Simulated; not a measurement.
# Gradients around a point defect in MoS2 with oxygen replacing S

Defect: oxygen replacing S, neutral cell, 24 atoms; a supercell of MoS2 (space group P6_3/mmc) built from an entry of the Crystallography Open Database (COD), with the ions relaxed around the defect (PBE).

```xyz
24
Lattice="6.3380 0.0000 0.0000 -3.1690 5.4889 0.0000 0.0000 0.0000 12.3240" Properties=species:S:1:pos:R:3 pbc="T T T"
Mo    0.0000    1.8296    3.0775
Mo   -1.5842    4.5742    3.0838
Mo    3.1690    1.8293    3.0838
Mo    1.5842    4.5742    3.0838
Mo    1.5338    0.9441    9.2052
Mo    0.0000    3.6007    9.2052
Mo    4.8042    0.9441    9.2052
Mo    3.1690    3.6592    9.1956
O     0.0000    1.8296    8.1059
S    -1.5826    4.5752    7.6371
S     3.1690    1.8274    7.6371
S     1.5826    4.5752    7.6371
S     1.5869    0.9134    1.5202
S     0.0000    3.6620    1.5202
S     4.7511    0.9134    1.5202
S     3.1690    3.6592    1.5207
S     0.0000    1.8296   10.8455
S    -1.5649    4.5854   10.7417
S     3.1690    1.8069   10.7417
S     1.5649    4.5854   10.7417
S     1.5805    0.9171    4.6446
S     0.0000    3.6546    4.6446
S     4.7575    0.9171    4.6446
S     3.1690    3.6592    4.6451
```

Atom numbers follow the list; atoms alike are taken as one site, whose name carries the number of the first.

The defect sits at fractional position (0.1667, 0.3333, 0.6577).

Level of theory: DFT, PBE, plane waves and PAW, scalar-relativistic, 420 eV cutoff, Γ-centred 4×4×2 k-points, Fermi–Dirac smearing 0.01 eV.

V_zz is the principal component of the electric field gradient with the largest magnitude, η = (V_xx − V_yy)/V_zz and C_Q = eQV_zz/h.

Moments used: Q(17O) = -25.58 mb; Q(95Mo) = -22.00 mb; Q(33S) = -69.40 mb.

The last gradient column comes from a run on the pure host: its own cell of 6 atoms at the same lattice, PBE, 12×12×3 k-points, ions relaxed with PBE. Small differences can come from the two k-meshes.

(1) List the sites by distance from the defect with their parameters.

Answers

(1) The run is not spin-polarised.

| site | atoms alike | distance (Å) | to the next image (Å) | V_zz (10²¹ V/m²) | η | C_Q (MHz) | V_zz (η) in the pure host |
| --- | --- | --- | --- | --- | --- | --- | --- |
| O | 1 | 0.00 | 6.34 | -5.45 | 0.00 | 3.37 | S -5.30 (0.00) |
| Mo5 | 3 | 2.08 | 5.01 | -7.01 | 0.06 | 3.73 | -7.62 (0.00) |
| S17 | 1 | 2.74 | 6.90 | -6.05 | 0.00 | 10.2 | -5.30 (0.00) |
| S10 | 3 | 3.20 | 3.20 | -4.72 | 0.42 | 7.92 | -5.30 (0.00) |
| Mo8 | 1 | 3.82 | 3.82 | -7.40 | 0.00 | 3.94 | -7.62 (0.00) |
| S21 | 3 | 3.91 | 5.95 | -5.44 | 0.01 | 9.12 | -5.30 (0.00) |
| S18 | 3 | 4.12 | 4.12 | -6.06 | 0.21 | 10.2 | -5.30 (0.00) |
| Mo1 | 1 | 5.03 | 7.30 | -7.64 | 0.00 | 4.06 | -7.62 (0.00) |
| S24 | 1 | 5.04 | 5.04 | -5.16 | 0.00 | 8.66 | -5.30 (0.00) |
| Mo2 | 3 | 5.94 | 5.94 | -7.58 | 0.00 | 4.03 | -7.62 (0.00) |
| S16 | 1 | 6.81 | 6.81 | -5.32 | 0.00 | 8.93 | -5.30 (0.00) |

The nearest sites are listed, then the nearest (where missing) and the farthest of each element: 11 of 12 sites, with |V_zz| up to 5.30 on the others.

Against the pure host, among the host's own atoms, the gradient tensor moves most on S10 at 3.20 Å, by 1.27 along its most changed direction (V_zz from -5.30 to -4.72); on S16, the farthest listed (6.81 Å), it moves by 0.02.

The impurity has 3 Mo at 2.08 Å. It stands 0.4 Å off the host's site.

The defect repeats with the cell of 24 atoms, so it feels its images. S10, Mo8, S18, S24, Mo2 and S16 lie about as near to a second image as to the first, so V_zz and η there (zeros too) aren't those beside a lone defect. The relaxation keeps the site symmetry 3m of the start, so the impurity can move only along its axis; a start off the site could end lower. Without spin–orbit coupling (the program notes it for Mo) the gradients can shift by some per cent, and by up to a factor of two as the program warns.

Of two timed runs behind this (inputs of 6 to 24 atoms), the shorter took 98 s of wall time and the longer 2.8 min, on one thread of Arm Neoverse N1 or Arm Neoverse V2. Launch command: `dft run input.yaml --threads 1 --pin off --max-ram 3072MiB --backend cpu --events-out ev --progress --plain --runs-dir out`. The machines were shared, so the times are rough. The program was a development build.
